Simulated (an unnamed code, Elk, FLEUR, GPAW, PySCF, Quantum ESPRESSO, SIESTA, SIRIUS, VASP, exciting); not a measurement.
## One calculation of Pb, 10 ways

```
Pb
1.0
     0.00000    2.47502    2.47502
     2.47502    0.00000    2.47502
     2.47502    2.47502    0.00000
Pb
1
Cartesian
  0.0000 0.0000 0.0000
```

Alike in all runs: task equation of state; functional PBEsol; k mesh 9 × 9 × 9; occupations fermi-dirac, width 0.05 eV; no spin polarisation; no spin-orbit coupling.

| program and potentials | plane-wave cutoff (eV) | notes | equilibrium volume (Å³/atom) | bulk modulus (GPa) |
| --- | --- | --- | --- | --- |
| VASP, PBE PAW files Pb_d, 520 eV | 520 | potentials made for PBE | 29.94 | 49.0 |
| Elk, all-electron APW+lo, large basis | - | - | 29.96 | 49.0 |
| SIESTA, files PseudoDojo sr-pbesol-0.4.1-standard, DZP (energy shift 0.003 Ry; two zetas on semicore shells) | - | atomic basis | 30.32 | 44.7 |
| GPAW, PAW data sets generated for this functional | 600 | - | 29.78 | 50.1 |
| exciting, all-electron LAPW+lo, shipped species files, valence relativity iora* | - | - | 29.92 | 50.7 |
| PySCF, DZVP-MOLOPT-SR/GTH-PBE (potentials made for PBE) | - | atomic basis; potentials made for PBE | 31.41 | 45.0 |
| FLEUR, all-electron, FLAPW | - | - | 29.96 | 49.2 |
| unnamed code, all-electron LAPW, scalar-relativistic | - | - | 29.94 | 49.2 |
| SIRIUS, PseudoDojo 0.4.1 PBEsol standard (scalar relativistic) | 765 | - | 29.95 | 49.3 |
| Quantum ESPRESSO, GBRV 1.5 PBEsol | 612 | - | 29.86 | 49.2 |

The equilibrium volume spans 29.78 (GPAW, PAW data sets generated for this functional) to 31.41 Å³/atom (PySCF, DZVP-MOLOPT-SR/GTH-PBE (potentials made for PBE)), with all-electron results at 29.92 to 29.96. The bulk modulus spans 44.7 (SIESTA, files PseudoDojo sr-pbesol-0.4.1-standard, DZP (energy shift 0.003 Ry; two zetas on semicore shells)) to 50.7 GPa (exciting, all-electron LAPW+lo, shipped species files, valence relativity iora*), with all-electron results at 49.0 to 50.7. Rows in atomic bases carry the error of their basis and grid, which can be large. For a metal such a mesh isn't converged, which the comparison doesn't need.

Differences between rows come from potentials, basis sets and numerical settings, since the functional is the same but for its coding. Runs on potential files found faulty are left out.

Run times: PBEsol equation of state in Quantum ESPRESSO, 36 s on 2 MPI ranks. The hosts were shared with other jobs. The unnamed code was a development build. The version of Quantum ESPRESSO was 7.5.
